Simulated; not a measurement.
# AgPt: strong compression

The task here is to estimate one member of a computed series from the others.

Method: DFT PBEsol, with the methods named in each step.

1 further run of the same task is left out (it didn't finish).

**The starting structure**

The structure is trigonal, space group R-3m (No. 166). Conventional cell: a = 2.789 Å, b = 2.789 Å, c = 14.302 Å, α = 90.00°, β = 90.00°, γ = 120.00°. Ag (site symmetry -3m) has 6 Ag at 2.79 Å and 6 Pt at 2.88 Å as nearest neighbours. Around Pt (site symmetry -3m) lie 6 Pt at 2.79 Å and 6 Ag at 2.88 Å.

Structure file:

```
CELL_PARAMETERS angstrom
1.39463 0.80519 4.76720
-1.39463 0.80519 4.76720
0.00000 -1.61039 4.76720
ATOMIC_POSITIONS crystal
Ag 0.00000 0.00000 0.00000
Pt 0.50000 0.50000 0.50000
```

Whether this phase is the stable one at these pressures isn't tested.

Atoms are numbered in the order of the input: Ag1, Pt2.

Set-up of the first run:

input.yaml reads:

```yaml
crystal:
  lattice:
    - [1.3946347507, 0.8051927488, 4.7672006174]
    - [-1.3946347507, 0.8051927488, 4.7672006174]
    - [0.0, -1.6103854975, 4.7672006174]
  atoms:
    - { symbol: Ag, position: [0.0, 0.0, 0.0] }
    - { symbol: Pt, position: [0.5, 0.5, 0.5] }
kpoints:
  mp_grid: { grid: [15, 15, 15] }
  band_path:
    path:
      - [0.0, 0.0, 0.0]
      - [0.5, 0.5, 0.5]
      - [0.8143145998, 0.1856854002, 0.5]
      - [0.5, -0.1856854002, 0.1856854002]
      - [0.5, 0.0, 0.0]
      - [0.0, 0.0, 0.0]
      - [0.3428427001, -0.3428427001, 0.0]
      - [0.6571572999, 0.0, 0.3428427001]
      - [0.5, 0.0, 0.5]
    npoints: 14
scf:
  occupations: { method: fermi_dirac, width: 0.05 }
hamiltonian:
  xc: pbesol
  pseudopotentials: { kind: all_electron, lapw: { basis_error: 0.001 } }
output:
  forces: true
  stress: true
  eigenvalues: true
  populations: true
```

Started as:

```sh
> dft run input.yaml --threads 1 --pin off --max-ram 2048MiB --backend cpu --events-out ev --progress --plain --runs-dir out
```

Steps of the session up to this table: The reference volume, LAPW; Volume scaled by 1, crystal datasets; Volume scaled by 0.8, LAPW; Volume scaled by 0.75, LAPW; Volume scaled by 0.5, LAPW.

One table of the session follows, with a row left open; its other results are not shown here.

| method | volume over the first | volume (Å³/atom) | pressure (GPa) |
| --- | --- | --- | --- |
| LAPW | 1 | 16.060 | -5.14 |
| LAPW | 0.8 | ? | ? |
| LAPW | 0.75 | 12.045 | 103.70 |
| LAPW | 0.5 | 8.030 | 747.24 |
| PAW | 1 | 16.060 | -5.11 |
| PAW | 0.8 | 12.848 | 65.65 |
| PAW | 0.75 | 12.045 | 103.79 |
| PAW | 0.5 | 8.030 | 748.20 |
| crystal datasets | 1 | 16.060 | -5.14 |

Q: Estimate the row for LAPW, 0.8 from the others.

As computed: volume (Å³/atom): 12.848; pressure (GPa): 65.59.

Caveats from the session: Warnings in the runs' records: gradients without spin orbit, crystal datasets made.

Cost: 13 timed runs behind this (inputs of 2 atoms) took 7 s to 1.7 min of wall time each (median 17 s), on one thread of Intel Xeon Platinum 8581C (Emerald Rapids). The hosts were shared, and the program was a development build.
